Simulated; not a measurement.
# NbIr₃, a database entry at a rescaled volume

```yaml
crystal:
  lattice:
    - [3.93470, 0.00000, 0.00000]
    - [0.00000, 3.93470, 0.00000]
    - [0.00000, 0.00000, 3.93470]
  atoms:
    - { symbol: Nb, position: [0.00000, 0.00000, 0.00000] }
    - { symbol: Ir, position: [0.00000, 0.50000, 0.50000] }
    - { symbol: Ir, position: [0.50000, 0.00000, 0.50000] }
    - { symbol: Ir, position: [0.50000, 0.50000, 0.00000] }
```

Method: PBE, no spin polarisation; PAW, plane waves to 420 eV, 9×9×9 Γ-centred mesh, fermi-dirac occupations (width 0.1 eV), atoms fixed.

Task: Is there a gap?

Result: It is a metal, with about 1.6 states/eV a cell as the mean within 0.25 eV of the Fermi level, mostly Ir d (78 %).

Task: Is the cell too large or too small?

Result: The pressure is -3.0 GPa (compression positive), so with the atoms held at these fractions the cell would first shrink.

Task: What is the formation energy?

Result: -0.61 eV an atom against the elements' usual phases (free molecules for gases, crystals otherwise, with no correction for O₂ or N₂), so it is bound against them; other compounds may still compete. Relaxing would lower it.

Task: What do density and ELF say about some of the short contacts?

Result: Nb–Ir at 2.78 Å: least valence density 0.35 e/Å³ and ELF 0.28 there. Ir–Ir at 2.78 Å: least valence density 0.41 e/Å³ and ELF 0.38 there. These are pseudo-fields; inside the PAW spheres they differ from the all-electron ones.

Task: How is the charge shared?

Result: Bader charges in e: Nb +1.57, Ir -0.52. In the mean Nb gives up most and Ir takes most.

Origin: a database entry at a rescaled volume.

Timing: the run behind this (4 atoms in its input) needed 24 s (wall time) on one thread (processor not recorded). The program was a development build.
